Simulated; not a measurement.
**CsH: the effect of functional**

The system is CsH.

```
CELL_PARAMETERS angstrom
0.00000 3.20911 3.20911
3.20911 0.00000 3.20911
3.20911 3.20911 0.00000
ATOMIC_POSITIONS crystal
Cs 0.00000 0.00000 0.00000
H 0.50000 0.50000 0.50000
```

The cell isn't the ideal one: volume scaled by 1.02.

Alike in all runs:

* Program: an electronic-structure code
* Task: single point
* Potentials or basis: all-electron LAPW, scalar-relativistic
* Basis error allowed: 0.001 eV/atom
* k mesh: 7 × 7 × 7
* Occupations: fermi-dirac, width 0.05 eV
* Spin: no spin polarisation

```csv
functional,cutoff,gap on the mesh (eV),pressure (GPa)
LDA,97 eV (chosen from the basis error),2.25,-1.4
PBEsol,98 eV (chosen from the basis error),2.43,-0.7
r2SCAN,98 eV (chosen from the basis error),?,?
```

What does the run with functional r2SCAN give?

gap on the mesh 2.93 eV; pressure -0.2 GPa.

Caveats: spin-orbit coupling is left out, which moves the levels of the heavy elements; an odd mesh through Γ misses points on the zone boundary, where band edges often lie.

Runs at the PBE level aren't shown here.

Wall times with 2 atoms in the input: LDA single point, 1.9 s; PBEsol single point, 3.1 s; r2SCAN single point, 4 s. They ran on one thread of AMD EPYC 7R43 (Zen 3). This isn't a like-for-like benchmark. The hosts were shared, and the program was a development build.
